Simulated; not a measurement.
**Ba3V2O8 — field gradients at the nuclei**

The cell is an entry of the Crystallography Open Database (COD) whose atoms were relaxed with PBE, the cell held.

```cif
data_Ba3V2O8
_symmetry_space_group_name_H-M 'R-3m:H'
_symmetry_Int_Tables_number 166
_cell_length_a 5.7733
_cell_length_b 5.7733
_cell_length_c 21.3390
_cell_angle_alpha 90.000
_cell_angle_beta 90.000
_cell_angle_gamma 120.000
loop_
_atom_site_label
_atom_site_type_symbol
_atom_site_symmetry_multiplicity
_atom_site_Wyckoff_symbol
_atom_site_fract_x
_atom_site_fract_y
_atom_site_fract_z
Ba1 Ba 3 a 0.0000 0.0000 0.0000
Ba2 Ba 6 c 0.0000 0.0000 0.7947
V V 6 c 0.0000 0.0000 0.4070
O6 O 18 h 0.3244 0.1622 0.4344
O12 O 6 c 0.0000 0.0000 0.3271
```

One atom of each set is listed; the run and its k-mesh use a cell of 13 atoms with edges of 7.86, 7.86, 7.86 Å.

Computed with an electronic-structure code: DFT, r2SCAN, plane waves and PAW, scalar-relativistic, 500 eV cutoff, Γ-centred 5×5×5 k-points, Fermi–Dirac smearing 0.02 eV.

V_zz is the principal component of the electric field gradient with the largest magnitude, η = (V_xx − V_yy)/V_zz and C_Q = eQV_zz/h. ν_Q = 3|C_Q|/[2I(2I − 1)].

137Ba: I = 3/2, Q = 236.0 mb; V-51: I = 7/2, Q = -52.00 mb; 17O: I = 5/2, Q = -25.58 mb. Q values from Pyykkö, Mol. Phys. 116, 1328 (2018).

**Question.** Which values are expected at the nuclei?

**Answer.** 

```json
{"site": "Ba1", "atoms": "1", "first shell": "6 O at 2.75 Å", "C_Q (MHz)": "-120", "η": "0.00", "ν_Q (MHz)": "60.1"}
{"site": "Ba2", "atoms": "2", "first shell": "10 O at 2.60–2.94 Å", "C_Q (MHz)": "-59.7", "η": "0.00", "ν_Q (MHz)": "29.9"}
{"site": "V", "atoms": "2", "first shell": "4 O at 1.71–1.72 Å", "C_Q (MHz)": "1.15", "η": "0.00", "ν_Q (MHz)": "0.082"}
{"site": "O6", "atoms": "6", "first shell": "1 V at 1.72 Å; also 4 Ba at 2.75–2.94 Å", "C_Q (MHz)": "1.15", "η": "0.37", "ν_Q (MHz)": "0.173"}
{"site": "O12", "atoms": "2", "first shell": "1 V at 1.71 Å; also 4 Ba at 2.60–3.34 Å", "C_Q (MHz)": "-0.456", "η": "0.00", "ν_Q (MHz)": "0.068"}
```

An axis of threefold or higher order runs through Ba1, Ba2, V and O12, so V_zz lies along it and η is zero.

The largest force is 0.4 eV/Å, so the atoms aren't at the calculated equilibrium and relaxing them would move these values. Without spin–orbit coupling (the program notes it for Ba) the gradients can shift by some per cent, and by up to a factor of two, as the program warns.

Cost: the run behind this (13 atoms in its input) took 30 s of wall time on one thread of Intel Xeon 6975P-C (Granite Rapids). The command was `dft run input.yaml --threads 1 --pin off --max-ram 2560MiB --backend cpu --events-out ev --progress --plain --runs-dir out`. The host was shared, and the program was a development build.
